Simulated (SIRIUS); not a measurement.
# MoSe2 in SIRIUS: settings compared, part 3 of 4

SIRIUS 7.12.0.

### 6 Equation of state, LDA, 35.72 Å³/atom (volume scaled by 0.98)

The input, sirius.json:

```json
{
  "control": {
    "processing_unit": "cpu",
    "std_evp_solver_name": "lapack",
    "gen_evp_solver_name": "lapack",
    "verbosity": 2,
    "print_forces": false,
    "ortho_rf": true,
    "use_second_variation": true,
    "rmt_max": 3.0,
    "num_bands_to_print": 24,
    "save_wf": true
  },
  "parameters": {
    "electronic_structure_method": "full_potential_lapwlo",
    "xc_functionals": ["XC_LDA_X", "XC_LDA_C_PW"],
    "core_relativity": "dirac",
    "valence_relativity": "iora",
    "num_fv_states": 77,
    "smearing": "fermi_dirac",
    "smearing_width": 0.0018374661,
    "pw_cutoff": 20,
    "gk_cutoff": 3.77,
    "lmax_apw": 10,
    "lmax_rho": 8,
    "lmax_pot": 8,
    "num_mag_dims": 0,
    "auto_rmt": 0,
    "ngridk": [6, 6, 1],
    "shiftk": [0, 0, 0],
    "num_dft_iter": 80,
    "energy_tol": 1e-07,
    "density_tol": 1e-05,
    "use_symmetry": true
  },
  "settings": {"tol_ne": 1e-10},
  "iterative_solver": {"type": "exact"},
  "mixer": {"type": "anderson", "beta": 0.5, "max_history": 8},
  "unit_cell": {
    "lattice_vectors": [[6.2337780158, 0.0, 0.0], [-3.1168890081, 5.3986101233, 0.0], [0.0, 0.0, 42.9726604073]],
    "atom_types": ["Mo", "Se"],
    "atom_files": {"Mo": "Mo.json", "Se": "Se.json"},
    "atoms": {
      "Mo": [[0.3333333333, 0.6666666667, 0.85196345], [0.6666666667, 0.3333333333, 0.14803655]],
      "Se": [
        [0.6666666667, 0.3333333333, 0.77976206],
        [0.3333333333, 0.6666666667, 0.07576083],
        [0.6666666667, 0.3333333333, 0.92423917],
        [0.3333333333, 0.6666666667, 0.22023794]
      ]
    }
  }
}
```

The input, Mo.json:

```json
{
  "name": "molybdenum",
  "symbol": "Mo",
  "number": 42,
  "mass": 95.96,
  "rmin": 1e-06,
  "rmt": 2.37,
  "nrmt": 800,
  "rinf": 17.03,
  "core": "1s2s2p3s3p3d",
  "valence": [
    {"basis": [{"enu": -0.13, "dme": 0, "n": 0, "auto": 0}, {"enu": -0.13, "dme": 1, "n": 0, "auto": 0}]},
    {"l": 0, "n": 1, "basis": [{"enu": -0.03, "dme": 0, "n": 0, "auto": 0}]},
    {"l": 1, "n": 2, "basis": [{"enu": -0.03, "dme": 0, "n": 0, "auto": 0}]},
    {"l": 2, "n": 3, "basis": [{"enu": -0.03, "dme": 0, "n": 0, "auto": 0}]},
    {"l": 3, "n": 4, "basis": [{"enu": -0.03, "dme": 0, "n": 0, "auto": 0}]}
  ],
  "lo": [
    {"l": 0, "basis": [{"enu": -0.03, "dme": 0, "n": 0, "auto": 0}, {"enu": -0.03, "dme": 1, "n": 0, "auto": 0}]},
    {
      "l": 0,
      "basis": [{"enu": -2.2459, "dme": 0, "n": 4, "auto": 1}, {"enu": -2.2459, "dme": 1, "n": 4, "auto": 1}]
    },
    {
      "l": 0,
      "basis": [{"enu": -2.2459, "dme": 1, "n": 4, "auto": 1}, {"enu": -0.03, "dme": 0, "n": 0, "auto": 0}]
    },
    {
      "l": 0,
      "basis": [{"enu": -0.03, "dme": 0, "n": 0, "auto": 0}, {"enu": 2.8185, "dme": 0, "n": 0, "auto": 0}]
    },
    {"l": 1, "basis": [{"enu": -0.03, "dme": 0, "n": 0, "auto": 0}, {"enu": -0.03, "dme": 1, "n": 0, "auto": 0}]},
    {
      "l": 1,
      "basis": [{"enu": -1.3013, "dme": 0, "n": 4, "auto": 1}, {"enu": -1.3013, "dme": 1, "n": 4, "auto": 1}]
    },
    {
      "l": 1,
      "basis": [{"enu": -1.3013, "dme": 1, "n": 4, "auto": 1}, {"enu": -0.03, "dme": 0, "n": 0, "auto": 0}]
    },
    {
      "l": 1,
      "basis": [{"enu": -0.03, "dme": 0, "n": 0, "auto": 0}, {"enu": 3.2458, "dme": 0, "n": 0, "auto": 0}]
    },
    {"l": 2, "basis": [{"enu": -0.03, "dme": 0, "n": 0, "auto": 0}, {"enu": -0.03, "dme": 1, "n": 0, "auto": 0}]},
    {"l": 2, "basis": [{"enu": -0.03, "dme": 1, "n": 0, "auto": 0}, {"enu": -0.03, "dme": 2, "n": 0, "auto": 0}]},
    {
      "l": 2,
      "basis": [{"enu": -0.03, "dme": 0, "n": 0, "auto": 0}, {"enu": 2.7473, "dme": 0, "n": 0, "auto": 0}]
    },
    {"l": 3, "basis": [{"enu": -0.03, "dme": 0, "n": 0, "auto": 0}, {"enu": -0.03, "dme": 1, "n": 0, "auto": 0}]},
    {
      "l": 3,
      "basis": [{"enu": -0.03, "dme": 0, "n": 0, "auto": 0}, {"enu": 3.0678, "dme": 0, "n": 0, "auto": 0}]
    }
  ],
  "free_atom": [... radial grid and density of the free atom, the start of the SCF ...]
}
```

The input, Se.json:

```json
{
  "name": "selenium",
  "symbol": "Se",
  "number": 34,
  "mass": 78.96,
  "rmin": 1e-06,
  "rmt": 2.23,
  "nrmt": 800,
  "rinf": 13.6,
  "core": "1s2s2p",
  "valence": [
    {"basis": [{"enu": -0.13, "dme": 0, "n": 0, "auto": 0}, {"enu": -0.13, "dme": 1, "n": 0, "auto": 0}]},
    {"l": 0, "n": 1, "basis": [{"enu": -0.1783, "dme": 0, "n": 0, "auto": 0}]},
    {"l": 1, "n": 2, "basis": [{"enu": -0.03, "dme": 0, "n": 0, "auto": 0}]},
    {"l": 2, "n": 3, "basis": [{"enu": -0.03, "dme": 0, "n": 0, "auto": 0}]},
    {"l": 3, "n": 4, "basis": [{"enu": -0.03, "dme": 0, "n": 0, "auto": 0}]}
  ],
  "lo": [
    {
      "l": 0,
      "basis": [{"enu": -0.1783, "dme": 0, "n": 0, "auto": 0}, {"enu": -0.1783, "dme": 1, "n": 0, "auto": 0}]
    },
    {
      "l": 0,
      "basis": [{"enu": -0.1783, "dme": 1, "n": 0, "auto": 0}, {"enu": -0.1783, "dme": 2, "n": 0, "auto": 0}]
    },
    {
      "l": 0,
      "basis": [{"enu": -7.5818, "dme": 0, "n": 3, "auto": 1}, {"enu": -7.5818, "dme": 1, "n": 3, "auto": 1}]
    },
    {
      "l": 0,
      "basis": [{"enu": -0.1783, "dme": 0, "n": 0, "auto": 0}, {"enu": 2.2347, "dme": 0, "n": 0, "auto": 0}]
    },
    {"l": 1, "basis": [{"enu": -0.03, "dme": 0, "n": 0, "auto": 0}, {"enu": -0.03, "dme": 1, "n": 0, "auto": 0}]},
    {
      "l": 1,
      "basis": [{"enu": -5.3906, "dme": 0, "n": 3, "auto": 1}, {"enu": -5.3906, "dme": 1, "n": 3, "auto": 1}]
    },
    {
      "l": 1,
      "basis": [{"enu": -5.3906, "dme": 1, "n": 3, "auto": 1}, {"enu": -0.03, "dme": 0, "n": 0, "auto": 0}]
    },
    {
      "l": 1,
      "basis": [{"enu": -0.03, "dme": 0, "n": 0, "auto": 0}, {"enu": 3.6701, "dme": 0, "n": 0, "auto": 0}]
    },
    {"l": 2, "basis": [{"enu": -0.03, "dme": 0, "n": 0, "auto": 0}, {"enu": -0.03, "dme": 1, "n": 0, "auto": 0}]},
    {
      "l": 2,
      "basis": [{"enu": -1.7495, "dme": 0, "n": 3, "auto": 1}, {"enu": -1.7495, "dme": 1, "n": 3, "auto": 1}]
    },
    {
      "l": 2,
      "basis": [{"enu": -1.7495, "dme": 1, "n": 3, "auto": 1}, {"enu": -0.03, "dme": 0, "n": 0, "auto": 0}]
    },
    {
      "l": 2,
      "basis": [{"enu": -0.03, "dme": 0, "n": 0, "auto": 0}, {"enu": 4.1527, "dme": 0, "n": 0, "auto": 0}]
    },
    {"l": 3, "basis": [{"enu": -0.03, "dme": 0, "n": 0, "auto": 0}, {"enu": -0.03, "dme": 1, "n": 0, "auto": 0}]},
    {"l": 3, "basis": [{"enu": -0.03, "dme": 0, "n": 0, "auto": 0}, {"enu": 3.469, "dme": 0, "n": 0, "auto": 0}]}
  ],
  "free_atom": [... radial grid and density of the free atom, the start of the SCF ...]
}
```

The input, sirius_start.json:

```json
{
  "control": {
    "processing_unit": "cpu",
    "std_evp_solver_name": "lapack",
    "gen_evp_solver_name": "lapack",
    "verbosity": 1,
    "print_forces": false,
    "ortho_rf": true,
    "use_second_variation": true,
    "rmt_max": 3.0,
    "num_bands_to_print": 24,
    "save_wf": false
  },
  "parameters": {
    "electronic_structure_method": "full_potential_lapwlo",
    "xc_functionals": ["XC_LDA_X", "XC_LDA_C_PW"],
    "core_relativity": "dirac",
    "valence_relativity": "iora",
    "num_fv_states": 77,
    "smearing": "fermi_dirac",
    "smearing_width": 0.0055123983,
    "pw_cutoff": 20,
    "gk_cutoff": 3.01,
    "lmax_apw": 10,
    "lmax_rho": 8,
    "lmax_pot": 8,
    "num_mag_dims": 0,
    "auto_rmt": 0,
    "ngridk": [2, 2, 1],
    "shiftk": [0, 0, 0],
    "num_dft_iter": 30,
    "energy_tol": 0.01,
    "density_tol": 0.05,
    "use_symmetry": true
  },
  "settings": {"tol_ne": 1e-10},
  "iterative_solver": {"type": "exact"},
  "mixer": {"type": "anderson", "beta": 0.5, "max_history": 8},
  "unit_cell": {
    "lattice_vectors": [[6.2337780158, 0.0, 0.0], [-3.1168890081, 5.3986101233, 0.0], [0.0, 0.0, 42.9726604073]],
    "atom_types": ["Mo", "Se"],
    "atom_files": {"Mo": "Mo.json", "Se": "Se.json"},
    "atoms": {
      "Mo": [[0.3333333333, 0.6666666667, 0.85196345], [0.6666666667, 0.3333333333, 0.14803655]],
      "Se": [
        [0.6666666667, 0.3333333333, 0.77976206],
        [0.3333333333, 0.6666666667, 0.07576083],
        [0.6666666667, 0.3333333333, 0.92423917],
        [0.3333333333, 0.6666666667, 0.22023794]
      ]
    }
  }
}
```

Potentials or basis: all-electron FP-LAPW, apw+lo standard.

The run is started by

```bash
OMP_NUM_THREADS=2 sirius.scf --input=sirius_start.json --output=start.json
OMP_NUM_THREADS=2 sirius.scf --input=sirius.json --output=output.json --task=1
```

It took 7.5 min on 2 threads of Arm Neoverse V1, shared host; peak memory 1.3 GiB.

It converged, with:

```
Free energy                                       : -484343.5174 eV
Band gap on the k mesh                            : 1.29 eV, indirect (least direct gap 1.44 eV)
All electrons inside the program's atomic spheres : Mo 39.84; Se 32.06 (radii Mo 2.37, Se 2.23 bohr)
```

### 7 Equation of state, LDA, 36.45 Å³/atom

Edit sirius.json of step 6 so:

```diff
@@ -39,3 +39,3 @@
   "unit_cell": {
-    "lattice_vectors": [[6.2337780158, 0.0, 0.0], [-3.1168890081, 5.3986101233, 0.0], [0.0, 0.0, 42.9726604073]],
+    "lattice_vectors": [[6.2758994153, 0.0, 0.0], [-3.1379497077, 5.4350883253, 0.0], [0.0, 0.0, 43.2630250289]],
     "atom_types": ["Mo", "Se"],
```

Mo.json is that of step 6.

Se.json is that of step 6.

Edit sirius_start.json of step 6 so:

```diff
@@ -39,3 +39,3 @@
   "unit_cell": {
-    "lattice_vectors": [[6.2337780158, 0.0, 0.0], [-3.1168890081, 5.3986101233, 0.0], [0.0, 0.0, 42.9726604073]],
+    "lattice_vectors": [[6.2758994153, 0.0, 0.0], [-3.1379497077, 5.4350883253, 0.0], [0.0, 0.0, 43.2630250289]],
     "atom_types": ["Mo", "Se"],
```

The run is started by

```bash
OMP_NUM_THREADS=2 sirius.scf --input=sirius_start.json --output=start.json
OMP_NUM_THREADS=2 sirius.scf --input=sirius.json --output=output.json --task=1
```

It took 7.7 min on 2 threads of Arm Neoverse V1, shared host; peak memory 1.3 GiB.

The run converged. Its results:

| Quantity | Value |
| --- | --- |
| Free energy | -484343.4509 eV |
| Band gap on the k mesh | 1.27 eV, indirect (least direct gap 1.40 eV) |
| All electrons inside the program's atomic spheres | Mo 39.81; Se 32.04 (radii Mo 2.37, Se 2.23 bohr) |

### 8 Equation of state, LDA, 37.18 Å³/atom (volume scaled by 1.02)

Edit sirius.json of step 7 so:

```diff
@@ -39,3 +39,3 @@
   "unit_cell": {
-    "lattice_vectors": [[6.2758994153, 0.0, 0.0], [-3.1379497077, 5.4350883253, 0.0], [0.0, 0.0, 43.2630250289]],
+    "lattice_vectors": [[6.3174628743, 0.0, 0.0], [-3.1587314373, 5.4710833366, 0.0], [0.0, 0.0, 43.5495434784]],
     "atom_types": ["Mo", "Se"],
```

The input, Mo.json:

```json
{
  "name": "molybdenum",
  "symbol": "Mo",
  "number": 42,
  "mass": 95.96,
  "rmin": 1e-06,
  "rmt": 2.37,
  "nrmt": 800,
  "rinf": 17.03,
  "core": "1s2s2p3s3p3d",
  "valence": [
    {"basis": [{"enu": -0.33, "dme": 0, "n": 0, "auto": 0}, {"enu": -0.33, "dme": 1, "n": 0, "auto": 0}]},
    {"l": 0, "n": 1, "basis": [{"enu": -0.23, "dme": 0, "n": 0, "auto": 0}]},
    {"l": 1, "n": 2, "basis": [{"enu": -0.23, "dme": 0, "n": 0, "auto": 0}]},
    {"l": 2, "n": 3, "basis": [{"enu": -0.23, "dme": 0, "n": 0, "auto": 0}]},
    {"l": 3, "n": 4, "basis": [{"enu": -0.23, "dme": 0, "n": 0, "auto": 0}]}
  ],
  "lo": [
    {"l": 0, "basis": [{"enu": -0.23, "dme": 0, "n": 0, "auto": 0}, {"enu": -0.23, "dme": 1, "n": 0, "auto": 0}]},
    {
      "l": 0,
      "basis": [{"enu": -2.4459, "dme": 0, "n": 4, "auto": 1}, {"enu": -2.4459, "dme": 1, "n": 4, "auto": 1}]
    },
    {
      "l": 0,
      "basis": [{"enu": -2.4459, "dme": 1, "n": 4, "auto": 1}, {"enu": -0.23, "dme": 0, "n": 0, "auto": 0}]
    },
    {
      "l": 0,
      "basis": [{"enu": -0.23, "dme": 0, "n": 0, "auto": 0}, {"enu": 2.6185, "dme": 0, "n": 0, "auto": 0}]
    },
    {"l": 1, "basis": [{"enu": -0.23, "dme": 0, "n": 0, "auto": 0}, {"enu": -0.23, "dme": 1, "n": 0, "auto": 0}]},
    {
      "l": 1,
      "basis": [{"enu": -1.5013, "dme": 0, "n": 4, "auto": 1}, {"enu": -1.5013, "dme": 1, "n": 4, "auto": 1}]
    },
    {
      "l": 1,
      "basis": [{"enu": -1.5013, "dme": 1, "n": 4, "auto": 1}, {"enu": -0.23, "dme": 0, "n": 0, "auto": 0}]
    },
    {
      "l": 1,
      "basis": [{"enu": -0.23, "dme": 0, "n": 0, "auto": 0}, {"enu": 3.0458, "dme": 0, "n": 0, "auto": 0}]
    },
    {"l": 2, "basis": [{"enu": -0.23, "dme": 0, "n": 0, "auto": 0}, {"enu": -0.23, "dme": 1, "n": 0, "auto": 0}]},
    {"l": 2, "basis": [{"enu": -0.23, "dme": 1, "n": 0, "auto": 0}, {"enu": -0.23, "dme": 2, "n": 0, "auto": 0}]},
    {
      "l": 2,
      "basis": [{"enu": -0.23, "dme": 0, "n": 0, "auto": 0}, {"enu": 2.5473, "dme": 0, "n": 0, "auto": 0}]
    },
    {"l": 3, "basis": [{"enu": -0.23, "dme": 0, "n": 0, "auto": 0}, {"enu": -0.23, "dme": 1, "n": 0, "auto": 0}]},
    {
      "l": 3,
      "basis": [{"enu": -0.23, "dme": 0, "n": 0, "auto": 0}, {"enu": 2.8678, "dme": 0, "n": 0, "auto": 0}]
    }
  ],
  "free_atom": [... radial grid and density of the free atom, the start of the SCF ...]
}
```

The input, Se.json:

```json
{
  "name": "selenium",
  "symbol": "Se",
  "number": 34,
  "mass": 78.96,
  "rmin": 1e-06,
  "rmt": 2.23,
  "nrmt": 800,
  "rinf": 13.6,
  "core": "1s2s2p",
  "valence": [
    {"basis": [{"enu": -0.33, "dme": 0, "n": 0, "auto": 0}, {"enu": -0.33, "dme": 1, "n": 0, "auto": 0}]},
    {"l": 0, "n": 1, "basis": [{"enu": -0.3783, "dme": 0, "n": 0, "auto": 0}]},
    {"l": 1, "n": 2, "basis": [{"enu": -0.23, "dme": 0, "n": 0, "auto": 0}]},
    {"l": 2, "n": 3, "basis": [{"enu": -0.23, "dme": 0, "n": 0, "auto": 0}]},
    {"l": 3, "n": 4, "basis": [{"enu": -0.23, "dme": 0, "n": 0, "auto": 0}]}
  ],
  "lo": [
    {
      "l": 0,
      "basis": [{"enu": -0.3783, "dme": 0, "n": 0, "auto": 0}, {"enu": -0.3783, "dme": 1, "n": 0, "auto": 0}]
    },
    {
      "l": 0,
      "basis": [{"enu": -0.3783, "dme": 1, "n": 0, "auto": 0}, {"enu": -0.3783, "dme": 2, "n": 0, "auto": 0}]
    },
    {
      "l": 0,
      "basis": [{"enu": -7.7818, "dme": 0, "n": 3, "auto": 1}, {"enu": -7.7818, "dme": 1, "n": 3, "auto": 1}]
    },
    {
      "l": 0,
      "basis": [{"enu": -0.3783, "dme": 0, "n": 0, "auto": 0}, {"enu": 2.0347, "dme": 0, "n": 0, "auto": 0}]
    },
    {"l": 1, "basis": [{"enu": -0.23, "dme": 0, "n": 0, "auto": 0}, {"enu": -0.23, "dme": 1, "n": 0, "auto": 0}]},
    {
      "l": 1,
      "basis": [{"enu": -5.5906, "dme": 0, "n": 3, "auto": 1}, {"enu": -5.5906, "dme": 1, "n": 3, "auto": 1}]
    },
    {
      "l": 1,
      "basis": [{"enu": -5.5906, "dme": 1, "n": 3, "auto": 1}, {"enu": -0.23, "dme": 0, "n": 0, "auto": 0}]
    },
    {
      "l": 1,
      "basis": [{"enu": -0.23, "dme": 0, "n": 0, "auto": 0}, {"enu": 3.4701, "dme": 0, "n": 0, "auto": 0}]
    },
    {"l": 2, "basis": [{"enu": -0.23, "dme": 0, "n": 0, "auto": 0}, {"enu": -0.23, "dme": 1, "n": 0, "auto": 0}]},
    {
      "l": 2,
      "basis": [{"enu": -1.9495, "dme": 0, "n": 3, "auto": 1}, {"enu": -1.9495, "dme": 1, "n": 3, "auto": 1}]
    },
    {
      "l": 2,
      "basis": [{"enu": -1.9495, "dme": 1, "n": 3, "auto": 1}, {"enu": -0.23, "dme": 0, "n": 0, "auto": 0}]
    },
    {
      "l": 2,
      "basis": [{"enu": -0.23, "dme": 0, "n": 0, "auto": 0}, {"enu": 3.9527, "dme": 0, "n": 0, "auto": 0}]
    },
    {"l": 3, "basis": [{"enu": -0.23, "dme": 0, "n": 0, "auto": 0}, {"enu": -0.23, "dme": 1, "n": 0, "auto": 0}]},
    {"l": 3, "basis": [{"enu": -0.23, "dme": 0, "n": 0, "auto": 0}, {"enu": 3.269, "dme": 0, "n": 0, "auto": 0}]}
  ],
  "free_atom": [... radial grid and density of the free atom, the start of the SCF ...]
}
```

Edit sirius_start.json of step 7 so:

```diff
@@ -39,3 +39,3 @@
   "unit_cell": {
-    "lattice_vectors": [[6.2758994153, 0.0, 0.0], [-3.1379497077, 5.4350883253, 0.0], [0.0, 0.0, 43.2630250289]],
+    "lattice_vectors": [[6.3174628743, 0.0, 0.0], [-3.1587314373, 5.4710833366, 0.0], [0.0, 0.0, 43.5495434784]],
     "atom_types": ["Mo", "Se"],
```

The run is started by

```bash
OMP_NUM_THREADS=2 sirius.scf --input=sirius_start.json --output=start.json
OMP_NUM_THREADS=2 sirius.scf --input=sirius.json --output=output.json --task=1
```

Run time: 8.9 min. Hardware: 2 threads of Arm Neoverse V1, shared host; peak memory 1.4 GiB.

It converged, with:

| Item | Value |
| --- | --- |
| Free energy | -484343.3506 eV |
| Band gap on the k mesh | 1.24 eV, indirect (least direct gap 1.36 eV) |
| All electrons inside the program's atomic spheres | Mo 39.77; Se 32.03, 32.02 (radii Mo 2.37, Se 2.23 bohr) |

[end of part 3 of 4]
